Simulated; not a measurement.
Theory: DFT PBE, scalar-relativistic, plane waves, PAW. Settings: cutoff 420 eV, Γ-centred meshes no coarser than 0.19 Å⁻¹ for metals and 0.3 Å⁻¹ for insulators (2π included), Gaussian smearing.

All energies are static (0 K, no zero-point motion). Only the structures computed here compete, so a lower one can exist. The k mesh leaves about 4 meV/atom of noise in metals. No run is spin-polarised.

5 distinct structures were compared, and 3 of them are shown here.

Which of these relaxed structures of NaCl3 is the lowest in energy?
A.

```xyz
16
Lattice="8.1309 0.0000 0.0000 0.0000 6.2809 0.0000 0.0000 0.0000 8.4001" Properties=species:S:1:pos:R:3 pbc="T T T"
Na    6.4790    1.5702    0.5343
Na    2.4135    1.5702    3.6658
Na    1.6519    4.7106    7.8658
Na    5.7174    4.7106    4.7344
Cl    5.0994    1.5702    2.9674
Cl    1.0339    1.5702    1.2327
Cl    3.0316    4.7106    5.4328
Cl    7.0970    4.7106    7.1674
Cl    4.6803    1.5702    6.7433
Cl    0.6149    1.5702    5.8569
Cl    3.4506    4.7106    1.6569
Cl    7.5160    4.7106    2.5432
Cl    7.0095    1.5702    4.5205
Cl    2.9441    1.5702    8.0797
Cl    1.1214    4.7106    3.8797
Cl    5.1868    4.7106    0.3204
```

B.

```xyz
4
Lattice="2.8924 1.6699 4.5237 -2.8924 1.6699 4.5237 0.0000 -3.3399 4.5237" Properties=species:S:1:pos:R:3 pbc="T T T"
Na    0.0000    0.0000    0.0000
Cl    1.4462    0.8350    2.2618
Cl   -1.4462    0.8350    2.2618
Cl    0.0000   -1.6699    2.2618
```

C.

```xyz
8
Lattice="5.4367 0.0000 0.0000 -2.7183 4.7083 0.0000 0.0000 0.0000 7.8024" Properties=species:S:1:pos:R:3 pbc="T T T"
Na    0.0000    0.0000    0.0000
Na    0.0000    0.0000    3.9012
Cl    2.2410    0.0000    1.9506
Cl    1.1205    1.9407    5.8518
Cl   -1.1205    1.9407    1.9506
Cl    3.1957    0.0000    5.8518
Cl    1.5979    2.7676    1.9506
Cl   -1.5979    2.7676    5.8518
```

A. The Pnma (No. 62) one; the nearest of the others lies 298 meV/atom higher.

Wall-clock times, where recorded: PBE relaxation (2 atoms), 20 s; PBE cell relaxation (6 runs, 4 to 16 atoms), 43 s to 6.3 min each. They ran on one thread of Arm Neoverse V1 or Intel Xeon Platinum 8259CL (Skylake/Cascade Lake), where recorded. Launch command of the longest: `dft run input.yaml --threads 1 --pin off --max-ram 2560MiB --backend cpu --events-out ev --progress --plain --runs-dir out`. This isn't a like-for-like benchmark. Some hosts were shared with other jobs. The program was a development build.
